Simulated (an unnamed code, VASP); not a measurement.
**Cross-check of Al64N63 (V_N) between VASP and the unnamed code**

One calculation is typed for both programs; each brings its own data sets. How far apart do they land? The cell is taken from a series of runs on this material, whose earlier steps may have relaxed, scaled, displaced or heated it; both programs get it as it stands.

Main program and level: unnamed code; plane waves, with VASP 6.6.1 beside it; PBEsol.

## (1) The structure

The cell holds 127 atoms: 64 Al and 63 N. Cell: a = 14.686 Å, b = 14.686 Å, c = 11.753 Å, α = 125.1°, β = 125.1°, γ = 94.5°. It derives from AlN (AlN (P6_3mc)). Nearest the centre at fractional (0.554, 0.637, 0.750): Al61 at 1.93 Å, Al31 at 1.93 Å, Al54 at 1.94 Å, Al27 at 1.99 Å, N126 at 3.05 Å, N110 at 3.05 Å, N80 at 3.06 Å, N124 at 3.06 Å. The cell carries charge +1.

## (2) VASP: single point, PBEsol

A single point takes one fixed geometry, so differences don't come from the geometry; what else differs is listed under the comparison.

Lines of VASP's logs that name or quote its potential files are left out.

Contents of INCAR:

```
SYSTEM = Al64N63
PREC = Accurate
ENCUT = 520
EDIFF = 1E-06
NELM = 120
ISMEAR = 0
SIGMA = 0.01
LREAL = Auto
ALGO = Normal
GGA = PS
NELECT = 506
NBANDS = 352
LORBIT = 11
LWAVE = .FALSE.
LCHARG = .FALSE.
ISIF = 2
LASPH = .TRUE.
GGA_COMPAT = .FALSE.
EFERMI = MIDGAP
KPAR = 8
```

Contents of POSCAR:

```
Al64N63
1.0
   -9.3408221251      5.3929260535      9.9673535922
    9.3408221251     -5.3929260535      9.9673535922
    3.1136073087      5.3929261684     -9.9673535922
Al N
64 63
Direct
    0.2082000000      0.0416700000      0.9998700000
    0.2076700000      0.2907000000      0.2488500000
[... 3 atom lines left out ...]
    0.1663900000      0.3337300000      0.9995400000
[... 1 atom line left out ...]
    0.4167700000      0.3332100000      0.2493400000
[... 3 atom lines left out ...]
    0.4574300000      0.2905700000      0.4986500000
[... 1 atom line left out ...]
    0.1655500000      0.3329600000      0.4994500000
[... 1 atom line left out ...]
    0.4165500000      0.3329700000      0.7503600000
[... 2 atom lines left out ...]
    0.4585200000      0.5417500000      0.2499800000
    0.4574100000      0.7921800000      0.0002600000
    0.1662000000      0.5836100000      0.2498000000
[... 1 atom line left out ...]
    0.4164500000      0.5838700000      0.0013000000
[... 1 atom line left out ...]
    0.2075100000      0.5422800000      0.5004600000
[... 1 atom line left out ...]
    0.4539900000      0.5377100000      0.7504000000
    0.4582900000      0.7926500000      0.5007200000
[... 2 atom lines left out ...]
    0.4132600000      0.5822100000      0.4947800000
    0.4164800000      0.8342600000      0.7503400000
    0.7079400000      0.0423200000      0.0000100000
[... 1 atom line left out ...]
    0.9589300000      0.0421600000      0.2507700000
[... 10 atom lines left out ...]
    0.6668000000      0.3331800000      0.5001200000
[... 2 atom lines left out ...]
    0.7091200000      0.5422800000      0.0020500000
    0.7091600000      0.7922000000      0.2518300000
[... 1 atom line left out ...]
    0.9588700000      0.7923300000      0.0011800000
[... 1 atom line left out ...]
    0.6688900000      0.8378800000      0.0060000000
    0.9170100000      0.5833900000      0.0005600000
    0.9177900000      0.8342300000      0.2513900000
    0.7080800000      0.5415400000      0.4995800000
    0.7088500000      0.7925300000      0.7503900000
[... 2 atom lines left out ...]
    0.6688300000      0.5819300000      0.7503700000
[... 6 atom lines left out ...]
    0.3046800000      0.3878300000      0.2519000000
[... 2 atom lines left out ...]
    0.2619600000      0.1788000000      0.2500200000
[... 8 atom lines left out ...]
    0.2628400000      0.4297400000      0.5001800000
[... 5 atom lines left out ...]
    0.0122800000      0.9292000000      0.2504400000
[... 4 atom lines left out ...]
    0.3045100000      0.6376800000      0.5017300000
[... 3 atom lines left out ...]
    0.2620100000      0.6790500000      0.7503500000
[... 6 atom lines left out ...]
    0.5122400000      0.4291400000      0.2503400000
[... 3 atom lines left out ...]
    0.5531300000      0.3878200000      0.5005400000
[... 3 atom lines left out ...]
    0.5130400000      0.4299300000      0.7503500000
[... 3 atom lines left out ...]
    0.5531100000      0.8862600000      0.9989200000
    0.8029800000      0.6376500000      0.0002000000
    0.8031000000      0.8862400000      0.2487200000
    0.5129900000      0.6799200000      0.0005500000
[... 1 atom line left out ...]
    0.7622900000      0.6791500000      0.2506800000
    0.7610000000      0.9274900000      0.9989400000
[... 3 atom lines left out ...]
    0.5124500000      0.6789200000      0.5018500000
    0.5120800000      0.9290200000      0.7503800000
    0.7607700000      0.6787800000      0.7503900000
    0.7623800000      0.9292400000      0.5003300000
```

Contents of KPOINTS:

```
Automatic mesh
0
Gamma
3 3 3
0 0 0
```

PAW data sets: Al and N (PBE family, release 64).

The run is started by

```console
$ mpirun -np 16 vasp_std
```

Numbers of over 12 decimals in the logs are rounded to 6 here.

Log:

```text
[banner, memory and clock lines left out]
running   16 mpi-ranks, on    1 nodes
[...]
|                                                                             |
|           W    W    AA    RRRRR   N    N  II  N    N   GGGG   !!!           |
|           W    W   A  A   R    R  NN   N  II  NN   N  G    G  !!!           |
|           W    W  A    A  R    R  N N  N  II  N N  N  G       !!!           |
|           W WW W  AAAAAA  RRRRR   N  N N  II  N  N N  G  GGG   !            |
|           WW  WW  A    A  R   R   N   NN  II  N   NN  G    G                |
|           W    W  A    A  R    R  N    N  II  N    N   GGGG   !!!           |
|                                                                             |
|     For optimal performance we recommend to set                             |
|       NCORE = 2 up to number-of-cores-per-socket                            |
|     NCORE specifies how many cores store one orbital (NPAR=cpu/NCORE).      |
|     This setting can greatly improve the performance of VASP for DFT.       |
[...]
BRMIX: very serious problems
 the old and the new charge density differ
 old charge density:   507.00000 new  506.00000
BRMIX: very serious problems
 the old and the new charge density differ
 old charge density:   507.00000 new  506.00000
BRMIX: very serious problems
 the old and the new charge density differ
 old charge density:   507.00000 new  506.00000
BRMIX: very serious problems
 the old and the new charge density differ
 old charge density:   507.00000 new  506.00000
BRMIX: very serious problems
 the old and the new charge density differ
 old charge density:   507.00000 new  506.00000
    0.658E+01
DAV:   6    -0.999019285716E+03    0.13896E+03   -0.54504E+02 11576   0.322E+01    0.240E+01
DAV:   7    -0.998109769295E+03    0.90952E+00   -0.17675E+01 11152   0.622E+00    0.161E+01
DAV:   8    -0.997005144982E+03    0.11046E+01   -0.18836E+00 11480   0.287E+00    0.206E+00
DAV:   9    -0.996919630123E+03    0.85515E-01   -0.41743E-01 11976   0.939E-01    0.132E+00
[...]
DAV:  14    -0.996923753153E+03    0.47209E-04   -0.47151E-05 13200   0.202E-02    0.293E-02
DAV:  15    -0.996923748261E+03    0.48922E-05   -0.13872E-04 11712   0.195E-02    0.133E-02
DAV:  16    -0.996923748621E+03   -0.36008E-06   -0.69796E-06  9392   0.484E-03
   1 F= -.99692375E+03 E0= -.99692375E+03  d E =0.000000E+00
```

Hardware: 16 MPI ranks of Intel Xeon 6975P-C (Granite Rapids), shared host.

OUTCAR, selected parts (step 2):

```text
  FREE ENERGIE OF THE ION-ELECTRON SYSTEM (eV)
  ---------------------------------------------------
  free  energy   TOTEN  =      -996.9237486212 eV

  energy  without entropy=     -996.9237486212  energy(sigma->0) =     -996.92374862
```

The run ends at a pressure of -1.31 GPa, with forces up to 0.039 eV/Å.

## (3) the unnamed code: single point, PBEsol

The unnamed code runs on its PAW soft_1 files.

The same cell, functional and mesh now go to the unnamed code.

Contents of input.yaml:

```yaml
crystal:
  checkpoint: "../qp1.relax.run"
  host: checkpoint
total_charge: 1
basis:
  ecutwfc: 420
  xc_grid: 2
hamiltonian:
  xc: pbesol
  pseudopotentials: { kind: paw, paw: { folder: soft_1 }, xc_functional: pbe }
kpoints:
  mp_grid: { grid: [3, 3, 3] }
scf:
  occupations: { method: fixed }
  max_iter: 80
output:
  forces: true
  charged_corrections:
    epsilon: [4.5, 4.5, 4.73]
    static_epsilon: [8.2, 8.2, 9.74]
    defect_position: [0.553575, 0.636908, 0.75]
  eigenvalues: true
checkpoint:
  read: "../qp1.relax.run"
  write: "../qp1.km3.run"
  compress: false
  write_wavefunctions: false
  write_every: 100000
```

The run is started by

```console
$ dft run input.yaml --threads 32 --pin off --max-ram 84787MiB --backend cuda --events-out ev --progress --plain --runs-dir out --max-vram 78GiB
```

Log:

```text
crystal.checkpoint: the structure is that of <dir>, a `relax` run, at its step 5: its result, under pbesol at a charge of 1 e; 127 atoms read, 0 with a starting moment; crystal.structure_sha256 for this input is
Engine: dft, aarch64-unknown-linux-gnu
Pseudopotentials: kind: paw
Pseudopotential: Al, paw, valence charge 3, recommended cutoff 420 eV (normal), soft_1/Al.paw
Pseudopotential: N, paw, valence charge 5, recommended cutoff 420 eV (normal), soft_1/N.paw
Functional definition: PBEsol
  exchange = pbesol_x
  correlation = pbesol_c
device memory: the entry about to start is reckoned to put 60.3 GiB on a device that reports 177.0 GiB free (of which the cap on the GPU budget leaves the run 78.0 GiB)
GPU FFT provider: cuFFT
GPU libraries: cuBLAS 13.8.1, cuFFT 12.4.0, cuSOLVER 12.3.2
GPU matrix products: emulated (plane waves: as basis.precision tells), large ones in fixed point in workspaces of 1.00 GiB
Crystal: 127 atoms, lattice volume = 1338.931 Å³
Basis set: ecut = 420 eV, 26161 PW (Γ), exchange–correlation on 200×200×160 points (8 copies of the dense FFT grid, shifted against one another)
Bands: 380, of which v1, the nominal top of the filled ones, is band 253 counted from 1 (252 counted from 0)
Symmetry: 1 space group operations
Space group: P1 (ITA 1), of the structure as read, at distance tolerance 1.1e-4 Å
k-points: 14 of 27 (time reversal used)
Non-local potential: Al, projectors of the file, l = 0: 2, l = 1: 2, l = 2: 1
Non-local potential: N, projectors of the file, l = 0: 2, l = 1: 2, l = 2: 1
PAW form: soft (Blöchl's): semilocal exchange-correlation on the pseudo side does not see the compensation charge
PAW frozen core: Al, regenerated for the run's functional, and the local potential with it (the file was generated under x = pbe(κ = 0.804, μ = 0.219515), c = pbe(β = 0.066725))
PAW frozen core: N, regenerated for the run's functional, and the local potential with it (the file was generated under x = pbe(κ = 0.804, μ = 0.219515), c = pbe(β = 0.066725))
PAW one-centre angular grid: Al, 110 points (default); XC on 64 Gauss nodes
PAW one-centre angular grid: N, 110 points (default); XC on 64 Gauss nodes
Initial density: read from a saved state, or passed on in memory by an earlier SCF of this step, an earlier step, the calling program or the single point that the run made first
Initial wavefunctions: pseudopotential atomic-orbital guess — the wavefunctions supplied were not used: k-point sampling differs
GPU buffer pool allocated for 800000 grid points (all kernels)
GPU transforms: local potential and band sums: pruned to the plane-wave sphere, on 100×100×80
Functional: x = pbesol(κ = 0.804, μ = 0.123457), c = pbesol(β = 0.046)
iter 1 solved again at ethr=1.27e-6 eV; its pass at ethr=3.10e-3 eV (dr2=6.44e-3 eV) is discarded
SCF iter   1: F=—  HF=-57607.657244 eV  |Δ(HF+E_count)|=         —  Δρ=7.94e-4  dr2=5.39e-3  Hψ=28363
preconditioner: auto → Resta (q_TF=auto, 2.320 Å⁻¹)  ε∞=4.1  [insulator: Δε(μ)=3.525 eV  Ē_g=12.944 eV  n_scr=288 (ndim 8)  ℏωp=22.8 eV  f_vac=0.000  ε∞_Penn≈4.1]
SCF iter   2: F=—  HF=-57607.655994 eV  |Δ(HF+E_count)|=   1.25e-3  Δρ=3.84e-4  dr2=8.15e-4  Hψ=6669
SCF iter   3: F=—  HF=-57607.656110 eV  |Δ(HF+E_count)|=   1.16e-4  Δρ=1.52e-4  dr2=1.89e-4  Hψ=3619
SCF iter   4: F=—  HF=-57607.656092 eV  |Δ(HF+E_count)|=   1.78e-5  Δρ=2.63e-5  dr2=8.13e-6  Hψ=6256
SCF iter   5: F=—  HF=-57607.655681 eV  |Δ(HF+E_count)|=   4.11e-4  Δρ=1.11e-5  dr2=1.20e-6  Hψ=7148
SCF iter   6: F=-57607.655681 eV  HF=-57607.655681 eV  |Δ(HF+E_count)|=   1.35e-7  Δρ=2.49e-6  dr2=7.53e-8  Hψ=38439
SCF 1 converged in 6 iterations: F = -57607.655681 eV  dr2 = 7.53e-8
  greatest PAW one-centre occupation: 0.788 electrons in one spin orbital (limit 2), on the N atom at site 93 (counted from 0), in its partial waves of l = 0
SCF converged after 6 iterations
Free energy (F): -57607.655681 eV
Harris-Foulkes:  -57607.655681 eV  (|F-HF|=3.95e-8)
Internal energy: -57607.655681 eV  (E = F + TS)
E sigma→0 (E₀):  -57607.655681 eV
Fermi energy:    7.290311 eV
--- Per-component energies (eV) ---
  E_band       = 878.039974
  E_kinetic    = 9831.893636
  E_local      = -13476.521134  (includes V_loc(G=0)·N_el)
  E_nonlocal   = 2832.673258
  E_hartree    = 4967.692591
  E_xc         = -6199.431471
  E_vxc        = -6724.218050  (∫ρ·V_xc dr)
  E_paw        = -37018.137717  (= ΣΔE_a)
  E_vpaw       = -1521.243407  (= ΣTr[D̂ρ^β])
  E_aug_tail   = 0.052830  (compensation charges beyond the density's cutoff)
  E_ewald      = -18548.872800
  E_core_change = 2.995125  (= ΣΔE_core)
  E_smearing   = -0.000000  (= −TS)
  E_closure    = -0.000000  (closes the sum)
  E_deformation_potential = 17.062512  (in the stress; not in F)
  Σ components = -57607.655681   (vs F -57607.655681, Δ=0.00e0)
--- Forces (eV/Å), atoms counted from 1 ---
  atom   1  Al    -0.01228154     0.00405218    -0.00603233
  atom   2  Al    -0.01580274     0.00521407     0.00475784
  atom   3  Al    -0.01460899     0.00800322    -0.01846212
  atom   4  Al    -0.01092824     0.00581835    -0.00270435
  atom   5  Al     0.01389381    -0.00637445    -0.00723566
  atom   6  Al    -0.01987963     0.00419854    -0.03091920
  [... 121 more lines of this table ...]
  max |Σ_I F_I| component: 4.96e-5 eV/Å
--- Charged-cell corrections in eV (Makov–Payne, q = +1.000 e, ε = [4.500, 4.500, 4.730] of the electrons, [8.200, 8.200, 9.740] with the ions) ---
  F (periodic)     = -57607.655681  (uncorrected; the corrections below are reported, never added to it)
  E_corr1          = +0.411408  (monopole, q²α_M/2ε̄L, of the cell on which ε is isotropic)
  F Makov-Payne    = n/a  (the rows are of the electrons' constant alone; dft place-levels tells what screens the charge)
  no potential alignment in this run, which stands beside a crystal: run the host's input off dft write-host-input, and read the two finished runs by dft place-levels (neither reads a slab, a wire or a sheet, whose cell leaves a vacuum)
--- Band table (eV; the first three rows and the last of 14) ---
  k-point 0: bands = ["-8.1427", "-7.4246", "-7.3850", "-7.3050", "-7.2708", "-7.2444", "-7.2018", "-7.1916", "-7.1899", "-7.1826", "-7.1523", "-7.1471", "-7.1168", "-6.6462", "-6.6429", "-6.6286", "-
  k-point 1: bands = ["-7.8825", "-7.6838", "-7.6628", "-7.6538", "-7.6200", "-7.1961", "-7.1819", "-7.1493", "-7.0490", "-7.0097", "-6.6344", "-6.5990", "-6.5158", "-6.5041", "-6.4952", "-6.4880", "-
  k-point 2: bands = ["-8.0285", "-7.6986", "-7.5373", "-7.4582", "-7.4401", "-7.3925", "-7.1780", "-7.0859", "-7.0162", "-6.9818", "-6.9082", "-6.8208", "-6.7711", "-6.6900", "-6.6357", "-6.5995", "-
  k-point 13: bands = ["-7.8258", "-7.8205", "-7.7973", "-7.5558", "-7.3451", "-7.3296", "-7.1117", "-6.9842", "-6.9753", "-6.9044", "-6.8972", "-6.8892", "-6.7581", "-6.7523", "-6.6940", "-6.5619", "
```

The job ended after 4.8 s (1 × NVIDIA GB200 (shared by up to 2 runs) with 32 threads of Arm Neoverse V2, shared host; peak memory 1.7 GiB).

In the SCF lines HF is the Harris–Foulkes energy and dr2 the Hartree energy of the density residual, in eV; the loop may stop once dr2 is under the threshold and the program's other checks hold. Hψ counts applications of the Hamiltonian.

## (4) Comparison

Known differences besides the potentials themselves: fixed occupations in the unnamed code, narrow Gaussian smearing in VASP; the cutoff is 420 eV in the unnamed code and 520 eV in VASP (PREC = Accurate, projectors in real space); the unnamed code makes its cores anew for this functional, VASP keeps those of its PBE data sets. Total energies have different zeros and are not compared.

Both answers:

```
              quantity  unnamed  VASP  difference
gap on the k mesh (eV)   3.524  3.529      -0.005
```

The largest component of a force difference here is 7 meV/Å. A gap on the mesh is an upper bound, since the band edges may lie between its points. The cell carries a charge of +1 e against a uniform background, so its pressure also hangs on how the neutralising background is counted, and in a defect's cell a gap may be the spacing between its levels.

## (5) Outcome

```
difference in gap on the k mesh (single point, PBEsol) : -0.0049 eV
```

What this shows: The difference in gap on the k mesh is -0.0049 eV (single point, PBEsol), within the 0.08 eV picked in this series as the mark of a large difference. Such differences can come from data sets, numerical settings and the points named under the comparisons, not from the functional's error against experiment.

[Lines on the potential files, build, host, timing and source positions are cut from VASP's logs without a mark.]

[Logs are printed without paths, hosts, clocks, repeated set-up lines and the standing remarks that a program may print on its own settings, such as how far it seeks lower states.]

[Hosts, paths, dates, database ids (printed as entryN), source tags and the programs' standing remarks are cut or masked in the printed files.]

[VASP runs that did not converge can be left out without a line of their own.]
